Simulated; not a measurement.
NbSnS2: reading a single point

```
CELL_PARAMETERS angstrom
3.31881 0.00000 0.00000
-1.65941 2.87418 0.00000
0.00000 0.00000 17.34290
ATOMIC_POSITIONS crystal
S 0.00000 0.00000 0.16000
S 0.00000 0.00000 0.66000
S 0.00000 0.00000 0.34000
S 0.00000 0.00000 0.84000
Nb 0.33330 0.66670 0.25000
Nb 0.66660 0.33330 0.75000
Sn 0.00000 0.00000 0.00000
Sn 0.00000 0.00000 0.50000
```

Single point with LDA, no spin polarisation. Cutoff 420 eV, PAW datasets, 12×12×2 Γ-centred k mesh, fermi-dirac filling (width 0.1 eV).

Problem. Metal or insulator?

Solution. It is a metal, with about 2.7 states/eV a cell as the mean within 0.25 eV of the Fermi level, mostly Nb d (44 %), Sn p (29 %) and S p (15 %).

Problem. Which element gives electrons and which takes them?

Solution. Bader charges in e: Nb +1.41, Sn +0.39, S -0.90. In the mean Nb gives up most and S takes most.

Problem. Is the cell too large or too small?

Solution. The pressure is -3.7 GPa (compression positive), so with the atoms held at these fractions the cell would first shrink.

Problem. What do density and ELF say about some of the short contacts?

Solution. S–Nb at 2.47 Å: least valence density 0.51 e/Å³ and ELF 0.30 there. S–Sn at 2.77 Å: least valence density 0.29 e/Å³ and ELF 0.32 there. These are pseudo-fields; inside the PAW spheres they differ from the all-electron ones.

Origin: a database entry at a rescaled volume. Caveats: many states at the Fermi level without spin polarisation, so a magnetic state may lie lower.

The run behind this (8 atoms in its input) took 99 s of wall time on one thread (processor not recorded). The program was a development build.
